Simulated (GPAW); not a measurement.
Runs of GPAW 26.7.0 on Sn2Ir. Symmetry: Fm-3m, No. 225, cubic system. The conventional cell has a = 6.338 Å, b = 6.338 Å, c = 6.338 Å, α = 90.00°, β = 90.00°, γ = 90.00°. Around Ir (site symmetry m-3m) lie 8 Sn at 2.74 Å. Sn (site symmetry -43m) has 4 Ir at 2.74 Å as nearest neighbours. 

```csv
level,gap on the mesh (eV),pressure (GPa),relaxed volume (Å³/atom)
PBEsol+D3(BJ)+ATM,none,0.0,20.64
PBEsol+D4,none,0.1,20.76
PBEsol,none,0.0,21.14
PBEsol+D3,none,0.1,(b)
PBEsol+D3(BJ),none,0.0,(a)
```

Alike in all rows: task relaxation of cell and atoms; potentials or basis PAW data sets generated in the run's folder for this functional, pw; no spin polarisation; cell relaxed; k mesh 7 × 7 × 7; cutoff (eV) 600; smearing fermi-dirac 0.05 eV.

**Question.** Estimate the missing entries.

**Answer.** (a) 20.56; (b) 20.69.

Caveats: the real-space grid changes only in steps as the cell moves; pairwise dispersion overbinds metals, which lowers pressure and volume (some runs).

A k mesh can miss the band edges, and the runs leave out spin-orbit coupling on Ir, Sn.

A gap of «none» marks a metal or a gap under the smearing width.

Timing: 5 timed runs behind this (inputs of 3 atoms) took 1.8 to 3.5 min of wall time each (median 2.4 min), on one thread of Arm Neoverse V1. Of these: PBEsol cell relaxation, 1.8 min; PBEsol+D3 cell relaxation, 2 min; PBEsol+D3(BJ) cell relaxation, 2.4 min; PBEsol+D4 cell relaxation, 3.5 min. This isn't a like-for-like benchmark. The hosts were shared with other jobs.
